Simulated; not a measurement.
## TiRh₃: what changed settings do

All trials start from this input:

```yaml
crystal:
  lattice:
    - [3.82597031, 0.0, 0.0]
    - [0.0, 3.82597031, 0.0]
    - [0.0, 0.0, 3.82597031]
  atoms:
    - { symbol: Ti, position: [0.0, 0.0, 0.0] }
    - { symbol: Rh, position: [0.5, 0.5, 0.0] }
    - { symbol: Rh, position: [0.5, 0.0, 0.5] }
    - { symbol: Rh, position: [0.0, 0.5, 0.5] }
basis:
  ecutwfc: 420
kpoints:
  mp_grid: { grid: [4, 4, 4] }
hamiltonian:
  xc: pbe
scf:
  occupations: { method: gaussian, width: 0.1 }
output:
  forces: true
  stress: true
  eigenvalues: true
```

Command:

```bash
dft run input.yaml --threads 1 --pin off --max-ram 1331MiB --backend cpu --events-out ev --progress --plain --runs-dir out
```

The run converges in 6 SCF iterations on 10 irreducible k-points: pressure 3.92 GPa, no gap.

The inputs are trials, many of them unsound on purpose. Their numbers show the effect of the settings and aren't properties of the material. Each trial's input is given as a difference from the reference's; energies are extrapolated to zero smearing where there is one, and pressure is positive in compression.

Trial 1:

```diff
+magnetization:
+  spin_polarized: true
+  initial_magnetization: 2.0
+  spin_locking: { lock_magnetization: hard }
```

The run converges in 11 SCF iterations on 10 irreducible k-points: energy 109 meV per atom above the reference, pressure 6.86 GPa, no gap, cell moment 2.00 μB. It warns that the SCF threshold is loose for the stress.

Trial 2:

```diff
 basis:
-  ecutwfc: 420
+  ecutwfc: 280
 hamiltonian:
-  xc: pbe
+  xc: pbesol
```

The run converges in 7 SCF iterations on 10 irreducible k-points: pressure -3.01 GPa, no gap. It warns that the cutoff lies under the recommended one, 420 eV for these potentials.

Trial 3:

```diff
 basis:
-  ecutwfc: 420
+  ecutwfc: "16 Ha"
```

The run converges in 6 SCF iterations on 10 irreducible k-points: energy 0.44 meV per atom below the reference, pressure 3.91 GPa, no gap.

Trial 4:

```diff
 kpoints:
-  mp_grid: { grid: [4, 4, 4] }
+  mp_grid: { kspacing: 1.4 }
 hamiltonian:
+  dispersion: none
 scf:
-  occupations: { method: gaussian, width: 0.1 }
+  occupations: { method: fermi_dirac, width: "300 K" }
+  lower_state_search: true
+  max_iter: 58
```

The program refuses the input:

```text
Error: YAML parse error: error: line 20 column 3: unknown variant `true`, expected one of off, light, standard, full
```

Next try, with these keys changed back:

```diff
 scf:
-  lower_state_search: true
```

The run converges in 7 SCF iterations on 4 irreducible k-points: pressure 3.54 GPa, no gap.

Wall-clock times with 4 atoms in the input, where recorded: PBEsol single point, 2.2 s; PBE single point (4 runs), 2.1 to 8.2 s each. They ran on one thread (processor not recorded). The times give a sense of scale, and aren't a controlled comparison. The program was a development build.
